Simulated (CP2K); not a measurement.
# ZrC (Fm-3m) in CP2K: further runs

The runs below take ZrC through single point, equation of state, with LDA.

Program: CP2K 2026.2. These are calculated values, not measurements. Logs are shortened: lines on timing, memory, paths and dates and some standing lists are left out, and cuts for length are marked.

## Step 1: Starting point

Symmetry: Fm-3m, No. 225, cubic system. The conventional cell has a = 4.730 Å, b = 4.730 Å, c = 4.730 Å, α = 90.00°, β = 90.00°, γ = 90.00°. Around Zr (site symmetry m-3m) lie 6 C at 2.36 to 2.37 Å. C (site symmetry m-3m) is surrounded by 6 Zr at 2.36 to 2.37 Å.

## Step 2: Single point, LDA, 13.23 Å³/atom

Contents of zrc_eos.inp:

```
&GLOBAL
  PROJECT zrc_eos
  RUN_TYPE ENERGY_FORCE
  PRINT_LEVEL LOW
&END GLOBAL
&FORCE_EVAL
  METHOD QS
  STRESS_TENSOR ANALYTICAL
  &DFT
    BASIS_SET_FILE_NAME BASIS_MOLOPT_UZH
    POTENTIAL_FILE_NAME GTH_POTENTIALS
    &MGRID
      CUTOFF 450
      REL_CUTOFF 60
      NGRIDS 4
    &END MGRID
    &QS
      METHOD GPW
      EPS_DEFAULT 1.0E-9
    &END QS
    &KPOINTS
      SCHEME MONKHORST-PACK 10 10 10
      GAMMA_CENTERED T
      SYMMETRY T
      SYMMETRY_BACKEND SPGLIB
    &END KPOINTS
    &SCF
      SCF_GUESS ATOMIC
      EPS_SCF 1.0E-6
      MAX_SCF 100
      ADDED_MOS 13
      CHOLESKY OFF
      EPS_EIGVAL 1.0E-7
      &DIAGONALIZATION ON
        ALGORITHM STANDARD
      &END DIAGONALIZATION
      &MIXING ON
        METHOD BROYDEN_MIXING
        ALPHA 0.4
        BETA 1.5
        NBUFFER 8
      &END MIXING
      &SMEAR ON
        METHOD FERMI_DIRAC
        ELECTRONIC_TEMPERATURE [K] 1160.452
      &END SMEAR
    &END SCF
    &XC
      &XC_FUNCTIONAL
        &LDA_X
        &END LDA_X
        &LDA_C_PW
        &END LDA_C_PW
      &END XC_FUNCTIONAL
    &END XC
    &PRINT
      &KPOINTS ON
      &END KPOINTS
      &MULLIKEN ON
      &END MULLIKEN
      &MO ON
        ENERGIES T
        OCCUPATION_NUMBERS T
        &EACH
          QS_SCF 0
        &END EACH
        ADD_LAST NUMERIC
      &END MO
    &END PRINT
  &END DFT
  &SUBSYS
    &CELL
      A 3.3446150750 0.0000000000 0.0000000000
      B 1.6723075375 2.8965216208 0.0000000000
      C 1.6723075375 0.9655072069 2.7308667733
      PERIODIC XYZ
    &END CELL
    &COORD
      SCALED
      Zr  0.5000000000 0.5000000000 0.5000000000
      C   0.0000000000 0.0000000000 0.0000000000
    &END COORD
    &KIND Zr
      BASIS_SET TZVP-MOLOPT-PBE-GTH-q12
      POTENTIAL GTH-PADE-q12
    &END KIND
    &KIND C
      BASIS_SET TZVP-MOLOPT-PBE-GTH-q4
      POTENTIAL GTH-PADE-q4
    &END KIND
    &PRINT
      &ATOMIC_COORDINATES ON
      &END ATOMIC_COORDINATES
      &CELL ON
      &END CELL
    &END PRINT
  &END SUBSYS
  &PRINT
    &FORCES ON
    &END FORCES
    &STRESS_TENSOR ON
    &END STRESS_TENSOR
  &END PRINT
&END FORCE_EVAL
```

Potentials or basis: GTH_POTENTIALS Zr GTH-PADE-q12, C GTH-PADE-q4; TZVP-MOLOPT-PBE-GTH basis.

Started as:

```
OMP_NUM_THREADS=1 cp2k.psmp -i zrc_eos.inp -o zrc_eos.out
```

zrc_eos.out:

```text

 CP2K| version string:                                       CP2K version 2026.2
 CP2K| Input file name                                               zrc_eos.inp

 GLOBAL| Force Environment number                                              1
 GLOBAL| Basis set file name                                    BASIS_MOLOPT_UZH
 GLOBAL| Potential file name                                      GTH_POTENTIALS
 GLOBAL| MM Potential file name                                     MM_POTENTIAL
 GLOBAL| Coordinate file name                                      __STD_INPUT__
 GLOBAL| Method name                                                        CP2K
 GLOBAL| Project name                                                    zrc_eos
 GLOBAL| Run type                                                   ENERGY_FORCE
 GLOBAL| FFT library                                                       FFTW3
 GLOBAL| Diagonalization library                                       ScaLAPACK
 GLOBAL| Cholesky decomposition library                                ScaLAPACK
 GLOBAL| DGEMM library                                                      BLAS
 GLOBAL| Direct generalized diagonalization requested                          F
 GLOBAL| Matrix multiplication library                                 ScaLAPACK
 GLOBAL| Global print level                                                  LOW
 GLOBAL| Total number of message passing processes                             1
 GLOBAL| Number of threads for this process                                    1
 GLOBAL| CPU model name                          AMD EPYC 7R43 64-Core Processor

 CELL| Volume [angstrom^3]:                                            26.455954
 CELL| Vector a [angstrom]:       3.345     0.000     0.000   |a| =     3.344615
 CELL| Vector b [angstrom]:       1.672     2.897     0.000   |b| =     3.344615
 CELL| Vector c [angstrom]:       1.672     0.966     2.731   |c| =     3.344615
 CELL| Angle (b,c), alpha [degree]:                                    60.000000
 CELL| Angle (a,c), beta  [degree]:                                    60.000000
 CELL| Angle (a,b), gamma [degree]:                                    60.000000
 CELL| Numerically orthorhombic:                                              NO
 CELL| Periodicity                                                           XYZ

 CELL_REF| Volume [angstrom^3]:                                        26.455954
 CELL_REF| Vector a [angstrom     3.345     0.000     0.000   |a| =     3.344615
 CELL_REF| Vector b [angstrom     1.672     2.897     0.000   |b| =     3.344615
 CELL_REF| Vector c [angstrom     1.672     0.966     2.731   |c| =     3.344615
 CELL_REF| Angle (b,c), alpha [degree]:                                60.000000
 CELL_REF| Angle (a,c), beta  [degree]:                                60.000000
 CELL_REF| Angle (a,b), gamma [degree]:                                60.000000
 CELL_REF| Numerically orthorhombic:                                          NO
 CELL_REF| Periodicity                                                       XYZ
[... 9 lines left out ...]
 TOTAL NUMBERS AND MAXIMUM NUMBERS

  Total number of            - Atomic kinds:                                   2
                             - Atoms:                                          2
                             - Shell sets:                                     2
                             - Shells:                                        18
                             - Primitive Cartesian functions:                 12
                             - Cartesian basis functions:                     59
                             - Spherical basis functions:                     52

  Maximum angular momentum of- Orbital basis functions:                        3
                             - Local part of the GTH pseudopotential:          2
                             - Non-local part of the GTH pseudopotential:      4

 MODULE QUICKSTEP: ATOMIC COORDINATES IN ANGSTROM

   Atom Kind Element         X             Y             Z       Z(eff)     Mass
      1    1 Zr   40      3.344615      1.931014      1.365433  12.0000  91.2240
      2    2 C     6      0.000000      0.000000      0.000000   4.0000  12.0107

 SCF PARAMETERS         Density guess:                                    ATOMIC
                        --------------------------------------------------------
                        max_scf:                                             100
                        max_scf_history:                                       0
                        max_diis:                                              4
[... 5 lines left out ...]
                        --------------------------------------------------------
                        level_shift [a.u.]:                             0.000000
                        added MOs                                        13    0
[... 29 lines left out ...]
 BRILLOUIN|     6           0.02400       -0.40000       -0.40000        0.10000
[... 32 lines left out ...]
 BRILLOUIN|    39           0.00800       -0.20000       -0.20000       -0.20000
 BRILLOUIN|    40           0.02400       -0.20000       -0.20000       -0.10000
 [... further k-points ...]
 *******************************************************************************

 Extrapolation method: initial_guess

 Number of electrons:                                                         16
 Number of occupied orbitals:                                                  8
 Number of molecular orbitals:                                                21

 Number of orbital functions:                                                 52
 Number of independent orbital functions:                                     52

 SCF WAVEFUNCTION OPTIMIZATION

  Step     Update method      Time    Convergence         Total energy    Change
  ------------------------------------------------------------------------------
     1 NoMix/Diag. 0.40E+00   16.2     1.52627199       -53.4267762598 -5.34E+01
     2 Broy./Diag. 0.40E+00   14.6     0.23760060       -53.1663730918  2.60E-01
     3 Broy./Diag. 0.40E+00   14.0     0.14226645       -53.2470939892 -8.07E-02
     4 Broy./Diag. 0.40E+00   12.2     0.01571207       -53.0876200533  1.59E-01
     5 Broy./Diag. 0.40E+00   14.3     0.00464021       -52.9833545421  1.04E-01
     6 Broy./Diag. 0.40E+00   14.4     0.00101205       -52.9678665312  1.55E-02
     7 Broy./Diag. 0.40E+00   14.3     0.00026519       -52.9706853399 -2.82E-03
     8 Broy./Diag. 0.40E+00   13.0     0.00004979       -52.9712615502 -5.76E-04
     9 Broy./Diag. 0.40E+00   12.0     0.00000574       -52.9712959436 -3.44E-05
    10 Broy./Diag. 0.40E+00   10.1     0.00000442       -52.9712715900  2.44E-05
    11 Broy./Diag. 0.40E+00    9.9     0.00000062       -52.9712682719  3.32E-06

  *** SCF run converged in    11 steps ***

  Electronic density on regular grids:        -15.9999999980        0.0000000020
  Core density on regular grids:               15.9999999885       -0.0000000115
  Total charge density on r-space grids:       -0.0000000095
  Total charge density g-space grids:          -0.0000000095

  Overlap energy of the core charge distribution:               0.00000000000145
  Self energy of the core charge distribution:                -99.36804108339537
  Core Hamiltonian energy:                                     22.89919141995184
  Hartree energy:                                              31.09225116318309
  Exchange-correlation energy:                                 -7.59424559095206
  Electronic entropic energy:                                  -0.00042418069345
  Fermi energy:                                                 0.42041134170662

  Total energy:                                               -52.97126827187853
  Total energy (extrapolated to T->0):                        -52.97105618153181

 MO| EIGENVALUES AND OCCUPATION NUMBERS FOR K POINT 1
 MO|
 MO|  Index      Eigenvalue [a.u.]        Eigenvalue [eV]             Occupation
 MO|      1              -1.378957             -37.523334               2.000000
 MO|      2              -0.572787             -15.586338               2.000000
 MO|      3              -0.549067             -14.940859               2.000000
 MO|      4              -0.549066             -14.940858               2.000000
 MO|      5               0.106793               2.905980               2.000000
 MO|      6               0.248531               6.762883               2.000000
[... 364 lines left out ...]
 MO|     20               1.488195              40.495855               0.000000
 MO|     21               1.494801              40.675597               0.000000
 MO| Sum:                                                              16.000999
 MO| E(Fermi):            0.420411 a.u.         11.439974 eV

 [... the levels of further k-points ...]

 !-----------------------------------------------------------------------------!
                     Mulliken Population Analysis

 #  Atom  Element  Kind  Atomic population                           Net charge
       1     Zr       1         11.829232                              0.170768
       2     C        2          4.170768                             -0.170768
 # Total charge                             16.000000                 -0.000000

 !-----------------------------------------------------------------------------!

 ENERGY| Total FORCE_EVAL ( QS ) energy [hartree]            -52.971270933638841

 FORCES| Atomic forces [hartree/bohr]
 FORCES|   Atom     x               y               z               |f|
 FORCES|      1 -2.37494412E-15 -6.97387914E-15  1.82729703E-14   1.97022028E-14
 FORCES|      2  1.55601574E-15  2.19455772E-15  1.96233317E-15   3.32986787E-15
 FORCES| Sum    -8.18928381E-16 -4.77932142E-15  2.02353035E-14
 FORCES| Total atomic force                                       2.08081730E-14

 STRESS| Analytical stress tensor [bar]
 STRESS|                        x                   y                   z
 STRESS|      x       -1.29211200962E+05  -7.98933197775E-03  -1.10366218553E-02
 STRESS|      y       -7.98933197775E-03  -1.29211878916E+05  -1.83785994297E-01
 STRESS|      z       -1.10366218553E-02  -1.83785994297E-01  -1.29212577994E+05
 STRESS| 1/3 Trace                                            -1.29211885957E+05
 STRESS| Determinant                                          -2.15728436671E+15

 STRESS| Eigenvectors and eigenvalues of the analytical stress tensor [bar]
 STRESS|                        1                   2                   3
 STRESS| Eigenvalues  -1.29212623478E+05  -1.29211833585E+05  -1.29211200809E+05
 STRESS|      x           0.008878355685      0.008076564077      0.999927969362
 STRESS|      y           0.239725303139      0.970789567076     -0.009969728778
 STRESS|      z           0.970800161637     -0.239796550371     -0.006682858300
```

Run time: 2.9 min. Hardware: 1 thread of AMD EPYC 7R43 (Zen 3), shared host; peak memory 0.36 GiB.

What came out:

```
Free energy            : -1441.4216 eV
Pressure               : -12.9 GPa
Band gap on the k mesh : none (metal or under the smearing width)
Mulliken charges       : Zr +0.17; C -0.17 e
```

Caveat: Mulliken charges move with the basis; the basis of atomic orbitals isn't converged, which shifts pressures, moduli and gaps.

## Step 3: Single point, LDA, 12.96 Å³/atom (volume scaled by 0.98)

zrc_eos.inp, as its differences from that of step 2:

```diff
@@ -11,2 +11,3 @@
     POTENTIAL_FILE_NAME GTH_POTENTIALS
+    WFN_RESTART_FILE_NAME previous-RESTART.kp
     &MGRID
@@ -27,3 +28,3 @@
     &SCF
-      SCF_GUESS ATOMIC
+      SCF_GUESS RESTART
       EPS_SCF 1.0E-6
@@ -72,5 +73,5 @@
     &CELL
-      A 3.3446150750 0.0000000000 0.0000000000
-      B 1.6723075375 2.8965216208 0.0000000000
-      C 1.6723075375 0.9655072069 2.7308667733
+      A 3.3221673176 0.0000000000 0.0000000000
+      B 1.6610836588 2.8770812926 0.0000000000
+      C 1.6610836588 0.9590270975 2.7125382561
       PERIODIC XYZ
```

Potentials or basis: GTH_POTENTIALS Zr GTH-PADE-q12, C GTH-PADE-q4; TZVP-MOLOPT-PBE-GTH basis.

Started as:

```
OMP_NUM_THREADS=1 cp2k.psmp -i zrc_eos.inp -o zrc_eos.out
```

Run time: 2.3 min. Hardware: 1 thread of AMD EPYC 7R43 (Zen 3), shared host; peak memory 0.38 GiB.

Results (log left out):

```
Free energy            : -1441.4576 eV
Pressure               : -8.8 GPa
Band gap on the k mesh : none (metal or under the smearing width)
Mulliken charges       : Zr +0.13; C -0.13 e
```

Caveat: Mulliken charges move with the basis; the basis of atomic orbitals isn't converged, which shifts pressures, moduli and gaps.

## Step 4: Single point, LDA, 13.49 Å³/atom (volume scaled by 1.02)

zrc_eos.inp, as its differences from that of step 3:

```diff
@@ -73,5 +73,5 @@
     &CELL
-      A 3.3221673176 0.0000000000 0.0000000000
-      B 1.6610836588 2.8770812926 0.0000000000
-      C 1.6610836588 0.9590270975 2.7125382561
+      A 3.3667654892 0.0000000000 0.0000000000
+      B 1.6833827446 2.9157044422 0.0000000000
+      C 1.6833827446 0.9719014807 2.7489525108
       PERIODIC XYZ
```

Started as:

```
OMP_NUM_THREADS=1 cp2k.psmp -i zrc_eos.inp -o zrc_eos.out
```

Run time: 3.2 min. Hardware: 1 thread of AMD EPYC 7R43 (Zen 3), shared host; peak memory 0.35 GiB.

It converged, with:

* Free energy: -1441.3728 eV
* Pressure: -16.6 GPa
* Band gap on the k mesh: none (metal or under the smearing width)
* Mulliken charges: Zr +0.21; C -0.21 e

Caveat: Mulliken charges move with the basis; the basis of atomic orbitals isn't converged, which shifts pressures, moduli and gaps.

## Step 5: Single point, LDA, 12.70 Å³/atom (volume scaled by 0.96)

zrc_eos.inp, as its differences from that of step 4:

```diff
@@ -73,5 +73,5 @@
     &CELL
-      A 3.3667654892 0.0000000000 0.0000000000
-      B 1.6833827446 2.9157044422 0.0000000000
-      C 1.6833827446 0.9719014807 2.7489525108
+      A 3.2994120328 0.0000000000 0.0000000000
+      B 1.6497060164 2.8573746379 0.0000000000
+      C 1.6497060164 0.9524582126 2.6939586439
       PERIODIC XYZ
```

Started as:

```
OMP_NUM_THREADS=1 cp2k.psmp -i zrc_eos.inp -o zrc_eos.out
```

Wall time 2.7 min (1 thread of AMD EPYC 7R43 (Zen 3), shared host); peak memory 0.36 GiB.

The run converged. Its results:

```yaml
Free_energy: -1441.4794 eV
Pressure: -4.3 GPa
Band_gap_on_the_k_mesh: none (metal or under the smearing width)
Mulliken_charges: Zr +0.10; C -0.10 e
```

Caveat: Mulliken charges move with the basis; the basis of atomic orbitals isn't converged, which shifts pressures, moduli and gaps.

## Step 6: Single point, LDA, 13.76 Å³/atom (volume scaled by 1.04)

zrc_eos.inp, as its differences from that of step 5:

```diff
@@ -73,5 +73,5 @@
     &CELL
-      A 3.2994120328 0.0000000000 0.0000000000
-      B 1.6497060164 2.8573746379 0.0000000000
-      C 1.6497060164 0.9524582126 2.6939586439
+      A 3.3886282154 0.0000000000 0.0000000000
+      B 1.6943141077 2.9346381185 0.0000000000
+      C 1.6943141077 0.9782127061 2.7668033519
       PERIODIC XYZ
```

Potentials or basis: GTH_POTENTIALS Zr GTH-PADE-q12, C GTH-PADE-q4; TZVP-MOLOPT-PBE-GTH basis.

Started as:

```
OMP_NUM_THREADS=1 cp2k.psmp -i zrc_eos.inp -o zrc_eos.out
```

Wall time 3.2 min (1 thread of AMD EPYC 7R43 (Zen 3), shared host); peak memory 0.36 GiB.

Results (log left out):

```yaml
Free_energy: -1441.3125 eV
Pressure: -19.9 GPa
Band_gap_on_the_k_mesh: none (metal or under the smearing width)
Mulliken_charges: Zr +0.25; C -0.25 e
```

Caveat: Mulliken charges move with the basis; the basis of atomic orbitals isn't converged, which shifts pressures, moduli and gaps.

## Step 7: Single point, LDA, 12.43 Å³/atom (volume scaled by 0.94)

zrc_eos.inp, as its differences from that of step 6:

```diff
@@ -73,5 +73,5 @@
     &CELL
-      A 3.3886282154 0.0000000000 0.0000000000
-      B 1.6943141077 2.9346381185 0.0000000000
-      C 1.6943141077 0.9782127061 2.7668033519
+      A 3.2763384665 0.0000000000 0.0000000000
+      B 1.6381692332 2.8373923433 0.0000000000
+      C 1.6381692332 0.9457974477 2.6751191559
       PERIODIC XYZ
```

Started as:

```
OMP_NUM_THREADS=1 cp2k.psmp -i zrc_eos.inp -o zrc_eos.out
```

Wall time 3.5 min (1 thread of AMD EPYC 7R43 (Zen 3), shared host); peak memory 0.37 GiB.

The run converged. Its results:

```
Free energy            : -1441.4854 eV
Pressure               : 0.8 GPa
Band gap on the k mesh : none (metal or under the smearing width)
Mulliken charges       : Zr +0.06; C -0.06 e
```

Caveat: Mulliken charges move with the basis; the basis of atomic orbitals isn't converged, which shifts pressures, moduli and gaps.

## Step 8: Single point, LDA, 14.02 Å³/atom (volume scaled by 1.06)

zrc_eos.inp, as its differences from that of step 7:

```diff
@@ -73,5 +73,5 @@
     &CELL
-      A 3.2763384665 0.0000000000 0.0000000000
-      B 1.6381692332 2.8373923433 0.0000000000
-      C 1.6381692332 0.9457974477 2.6751191559
+      A 3.4102124165 0.0000000000 0.0000000000
+      B 1.7051062083 2.9533305850 0.0000000000
+      C 1.7051062083 0.9844435283 2.7844267784
       PERIODIC XYZ
```

Started as:

```
OMP_NUM_THREADS=1 cp2k.psmp -i zrc_eos.inp -o zrc_eos.out
```

Run time: 3 min. Hardware: 1 thread of AMD EPYC 7R43 (Zen 3), shared host; peak memory 0.36 GiB.

The run converged. Its results:

| Quantity | Value |
| --- | --- |
| Free energy | -1441.2418 eV |
| Pressure | -22.8 GPa |
| Band gap on the k mesh | none (metal or under the smearing width) |
| Mulliken charges | Zr +0.28; C -0.28 e |

Caveat: Mulliken charges move with the basis; the basis of atomic orbitals isn't converged, which shifts pressures, moduli and gaps.

## Step 9: Equation of state, LDA

Potentials or basis: GTH_POTENTIALS Zr GTH-PADE-q12, C GTH-PADE-q4; TZVP-MOLOPT-PBE-GTH basis.

This step only gathers the single runs of the series.

What came out:

* Equilibrium volume: 12.47 Å³/atom (rough: see the caveat)
* Bulk modulus: 248 GPa (rough)

Energy against volume, from the lowest point:
```
volume (Å³/atom)  energy (meV/atom)
          12.434               0.00
          12.699               3.00
          12.963              13.91
          13.228              31.93
          13.493              56.34
          13.757              86.49
          14.022             121.80
```

Caveat: the minimum lies near or beyond the end of the volumes run; the basis of atomic orbitals isn't converged, which shifts pressures, moduli and gaps.
